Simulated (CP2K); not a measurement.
The system is CuS.

```
Cu S
1.0
     3.45054    0.00000    0.00000
     1.72527    2.98826    0.00000
     1.72527    0.99609    2.81736
Cu S
1 1
Direct
  0.00000 0.00000 0.00000
  0.50000 0.50000 0.50000
```

Measurements of this composition are mostly on another form, of space group No. 194.

Base run:

```yaml
Program: CP2K 2026.2
Functional: optB88-vdW
Potentials_or_basis: POTENTIAL_UZH Cu GTH-PBE-q11, S GTH-PBE-q6; TZVP-MOLOPT-PBE-GTH basis
Density_cutoff: 9184 eV
k_mesh: 9 × 9 × 9
Occupations: fermi-dirac, width 0.05 eV
Spin: no spin polarisation
```

Its results: band gap on the k mesh none (metal or under the smearing width); pressure 3.6 GPa.

The run is repeated on the same cell with these changes: functional from optB88-vdW to TPSS. What comes out?

Band gap on the k mesh none (metal or under the smearing width); pressure -0.2 GPa.

Caveats: the potentials were made for another functional, which shifts forces and pressure; the basis of atomic orbitals isn't converged, which shifts pressures, moduli and gaps; the run has no spin polarisation.

Run times: of two timed runs behind this (inputs of 2 atoms), the shorter took 74 s of wall time and the longer 2.6 min, on one thread of Arm Neoverse V2. Launch command: `OMP_NUM_THREADS=1 cp2k.psmp -i cus_charges.inp -o cus_charges.out`. The hosts were shared with other jobs.
